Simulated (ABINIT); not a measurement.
# In2Au (Fm-3m) in ABINIT: notebook, part 2 of 2

ABINIT 10.8.3 (patched build). The steps go on from the part before.

### Step 5. Single point, LDA (cell relaxed)

File run.abi:

```
# Pseudopotentials
pp_dirpath "./"
pseudos "Au.upf, In.upf"

# Structure
acell 3*1.0
rprim
     0.0000000000     6.1134172511     6.1134172511
     6.1134172511     0.0000000000     6.1134172511
     6.1134172511     6.1134172511     0.0000000000
ntypat 2
znucl 79 49
natom 3
typat 1 2 2
xred
     0.0000000000     0.0000000000     0.0000000000
     0.7500000000     0.7500000000     0.7500000000
     0.2500000000     0.2500000000     0.2500000000
chkprim 0
chksymtnons 0
tolsym 1.0e-6

# Plane-wave basis
ecut 952.398519 eV

# k points
kptopt 1
ngkpt 5 5 5
nshiftk 1
shiftk 0.0 0.0 0.0

# Exchange and correlation
ixc 7

# Bands and occupations
nband 27
occopt 3
tsmear 0.05 eV

# SCF cycle
nstep 100
tolvrs 1.0e-10

# Output
iomode 3
prtwf 0
prtden 0
prteig 0
prtebands 0
prtvol 2
```

Potentials or basis: PseudoDojo NC SR LDA v0.4.1 standard.

On the command line:

```console
> mpirun --bind-to none -np 4 abinit run.abi > log 2>&1
```

run.abo:

```text
.Version 10.8.3 of ABINIT
 Symmetries : space group Fm -3 m (#225); Bravais cF (face-center cubic)
================================================================================
 Values of the parameters that define the memory need of the present run
     intxc =       0    ionmov =       0      iscf =       7    lmnmax =       7
     lnmax =       7     mgfft =      48  mpssoang =       4    mqgrid =    3001
     natom =       3  nloc_mem =       1    nspden =       1   nspinor =       1
    nsppol =       1      nsym =      48    n1xccc =    2501    ntypat =       2
    occopt =       3   xclevel =       1
       mpw =        4552          nfft =      110592          nkpt =          10
================================================================================
================================================================================

--------------------------------------------------------------------------------
------------- Echo of variables that govern the present computation ------------
--------------------------------------------------------------------------------
 -outvars: echo values of preprocessed input variables --------
            acell      1.0000000000E+00  1.0000000000E+00  1.0000000000E+00 Bohr
              amu      1.96966540E+02  1.14820000E+02
          chkprim           0
      chksymtnons           0
             ecut      3.50000000E+01 Hartree
              ixc           7
         kptrlatt        5    0    0      0    5    0      0    0    5
          kptrlen      4.32283879E+01
            natom           3
            nband          27
            ngfft          48      48      48
             nkpt          10
            nstep         100
             nsym          48
           ntypat           2
           occopt           3
           prtden           0
        prtebands           0
           prteig           0
           prtvol           2
            prtwf           0
            rprim      0.0000000000E+00  6.1134172511E+00  6.1134172511E+00
                       6.1134172511E+00  0.0000000000E+00  6.1134172511E+00
                       6.1134172511E+00  6.1134172511E+00  0.0000000000E+00
          spgroup         225
           tolsym      1.00000000E-06
           tolvrs      1.00000000E-10
           tsmear      1.83746611E-03 Hartree
            typat      1  2  2
           xangst      0.0000000000E+00  0.0000000000E+00  0.0000000000E+00
                       4.8526216317E+00  4.8526216317E+00  4.8526216317E+00
                       1.6175405439E+00  1.6175405439E+00  1.6175405439E+00
            xcart      0.0000000000E+00  0.0000000000E+00  0.0000000000E+00
                       9.1701258766E+00  9.1701258766E+00  9.1701258766E+00
                       3.0567086255E+00  3.0567086255E+00  3.0567086255E+00
             xred      0.0000000000E+00  0.0000000000E+00  0.0000000000E+00
                       7.5000000000E-01  7.5000000000E-01  7.5000000000E-01
                       2.5000000000E-01  2.5000000000E-01  2.5000000000E-01
            znucl       79.00000   49.00000

================================================================================

 chkinp: Checking input parameters for consistency.

================================================================================
== DATASET  1 ==================================================================

--- !DatasetInfo
iteration_state: {dtset: 1, }
dimensions: {natom: 3, nkpt: 10, mband: 27, nsppol: 1, nspinor: 1, nspden: 1, mpw: 4552, }
[... 161 lines left out ...]
    2      4.85262163174300     4.85262163174300     4.85262163174300
    3      1.61754054391433     1.61754054391433     1.61754054391433

 cartesian forces (hartree/bohr) at end:
    1      0.00000000000000     0.00000000000000    -0.00000000000000
    2     -0.00000000000000    -0.00000000000000     0.00000000000000
    3     -0.00000000000000     0.00000000000000    -0.00000000000000
 frms,max,avg= 7.8180004E-31 1.4050765E-30   0.000E+00  0.000E+00  0.000E+00 h/b

 cartesian forces (eV/Angstrom) at end:
    1      0.00000000000000     0.00000000000000    -0.00000000000000
    2     -0.00000000000000    -0.00000000000000     0.00000000000000
    3     -0.00000000000000     0.00000000000000    -0.00000000000000
 frms,max,avg= 4.0201774E-29 7.2251937E-29   0.000E+00  0.000E+00  0.000E+00 e/A
 length scales=  1.000000000000  1.000000000000  1.000000000000 bohr
              =  0.529177210544  0.529177210544  0.529177210544 angstroms
 Fermi (or HOMO) energy (hartree) =   0.30116   Average Vxc (hartree)=  -0.42795
 Eigenvalues (hartree) for nkpt=  10  k points:
 kpt#   1, nband= 27, wtk=  0.00800, kpt=  0.0000  0.0000  0.0000 (reduced coord)
  -3.62189   -1.82916   -1.82916   -1.82916   -0.24611   -0.24611   -0.24022   -0.24022
  -0.24022   -0.22946   -0.22946   -0.22946   -0.22159   -0.22159   -0.07360    0.09085
   0.09085    0.09085    0.12408    0.12408    0.30840    0.41622    0.41622    0.41622
   0.44025    0.44025    0.44027
      occupation numbers for kpt#   1
   2.00000    2.00000    2.00000    2.00000    2.00000    2.00000    2.00000    2.00000
   2.00000    2.00000    2.00000    2.00000    2.00000    2.00000    2.00000    2.00000
   2.00000    2.00000    2.00000    2.00000    0.03817    0.00000    0.00000    0.00000
   0.00000    0.00000    0.00000
 kpt#   2, nband= 27, wtk=  0.06400, kpt=  0.2000  0.0000  0.0000 (reduced coord)
  -3.62189   -1.82917   -1.82916   -1.82916   -0.24384   -0.24384   -0.24012   -0.23915
  -0.23915   -0.23040   -0.23040   -0.22999   -0.22409   -0.22409   -0.05593    0.07977
   0.09537    0.09537    0.12252    0.12252    0.25624    0.34845    0.37220    0.37220
   0.44199    0.45637    0.45637
      occupation numbers for kpt#   2
   2.00000    2.00000    2.00000    2.00000    2.00000    2.00000    2.00000    2.00000
[... 68 lines left out ...]
      occupation numbers for kpt#   9
   2.00000    2.00000    2.00000    2.00000    2.00000    2.00000    2.00000    2.00000
   2.00000    2.00000    2.00000    2.00000    2.00000    2.00000    2.00000    2.00000
   2.00000    2.00000    2.00000    2.00000    2.00000    2.00000    2.00000    0.00000
   0.00000    0.00000    0.00000
 kpt#  10, nband= 27, wtk=  0.19200, kpt= -0.4000  0.4000  0.2000 (reduced coord)
  -3.62189   -1.82917   -1.82917   -1.82916   -0.24155   -0.24063   -0.23837   -0.23646
  -0.23499   -0.23354   -0.23338   -0.23104   -0.23021   -0.22626    0.03399    0.06068
   0.09884    0.11367    0.11410    0.12504    0.15856    0.17826    0.24186    0.40053
   0.45097    0.46896    0.57631
      occupation numbers for kpt#  10
   2.00000    2.00000    2.00000    2.00000    2.00000    2.00000    2.00000    2.00000
   2.00000    2.00000    2.00000    2.00000    2.00000    2.00000    2.00000    2.00000
   2.00000    2.00000    2.00000    2.00000    2.00000    2.00000    2.00000    0.00000
   0.00000    0.00000    0.00000
 Total charge density [el/Bohr^3]
)     Maximum=    1.5979E+00  at reduced coord.    0.0625    0.9375    0.9375
)Next maximum=    1.5979E+00  at reduced coord.    0.9375    0.0625    0.9375
)     Minimum=    3.4068E-04  at reduced coord.    0.2500    0.2500    0.2500
)Next minimum=    3.4068E-04  at reduced coord.    0.7500    0.7500    0.7500
   Integrated=    4.5000E+01

--- !EnergyTerms
iteration_state     : {dtset: 1, }
comment             : Components of total free energy in Hartree
kinetic             :  1.25796420365093E+02
hartree             :  6.60872201816634E+01
xc                  : -6.46337909097067E+01
Ewald energy        : -1.78519675001988E+02
psp_core            :  8.14779266359962E+00
local_psp           : -2.09713208830427E+02
non_local_psp       : -2.72462226748250E+01
internal            : -2.80081464206591E+02
'-kT*entropy'       : -5.91544271057668E-04
total_energy        : -2.80082055750862E+02
total_energy_eV     : -7.62142099960509E+03
band_energy         : -2.08020800851099E+01
...

 Cartesian components of stress tensor (hartree/bohr^3)
  sigma(1 1)=  3.14696380E-06  sigma(3 2)=  0.00000000E+00
  sigma(2 2)=  3.14696380E-06  sigma(3 1)=  0.00000000E+00
  sigma(3 3)=  3.14696380E-06  sigma(2 1)=  0.00000000E+00

-Cartesian components of stress tensor (GPa)         [Pressure= -9.2587E-02 GPa]
- sigma(1 1)=  9.25868715E-02  sigma(3 2)=  0.00000000E+00
- sigma(2 2)=  9.25868715E-02  sigma(3 1)=  0.00000000E+00
- sigma(3 3)=  9.25868715E-02  sigma(2 1)=  0.00000000E+00

== END DATASET(S) ==============================================================
================================================================================

 -outvars: echo values of variables after computation  --------
            acell      1.0000000000E+00  1.0000000000E+00  1.0000000000E+00 Bohr
           etotal     -2.8008205575E+02
            fcart      6.0217563105E-31  5.4482557095E-31 -1.3477264123E-30
                      -8.6025090149E-32 -8.3157587145E-31  1.4050764724E-30
                      -5.1615054090E-31  2.8675030050E-31 -5.7350060100E-32
            rprim      0.0000000000E+00  6.1134172511E+00  6.1134172511E+00
                       6.1134172511E+00  0.0000000000E+00  6.1134172511E+00
                       6.1134172511E+00  6.1134172511E+00  0.0000000000E+00
           strten      3.1469637971E-06  3.1469637971E-06  3.1469637971E-06
                       0.0000000000E+00  0.0000000000E+00  0.0000000000E+00
           xangst      0.0000000000E+00  0.0000000000E+00  0.0000000000E+00
                       4.8526216317E+00  4.8526216317E+00  4.8526216317E+00
                       1.6175405439E+00  1.6175405439E+00  1.6175405439E+00
             xred      0.0000000000E+00  0.0000000000E+00  0.0000000000E+00
                       7.5000000000E-01  7.5000000000E-01  7.5000000000E-01
                       2.5000000000E-01  2.5000000000E-01  2.5000000000E-01
 Calculation completed.
```

What came out:

| Quantity | Value |
| --- | --- |
| Free energy | -7621.4210 eV |
| Pressure | -0.1 GPa |
| Band gap on the k mesh | none (metal or under the smearing width) |
| Valence electrons inside the program's atomic spheres | Au 15.59; In 9.92 |

Levels at points of the mesh, in eV from the Fermi level:
| k point | band 18 | band 19 | band 20 | band 21 | band 22 | band 23 | band 24 | band 25 | band 26 | band 27 |
| --- | --- | --- | --- | --- | --- | --- | --- | --- | --- | --- |
| (0.00, 0.00, 0.00) | -5.72 | -4.82 | -4.82 | 0.20 | 3.13 | 3.13 | 3.13 | 3.78 | 3.78 | 3.79 |
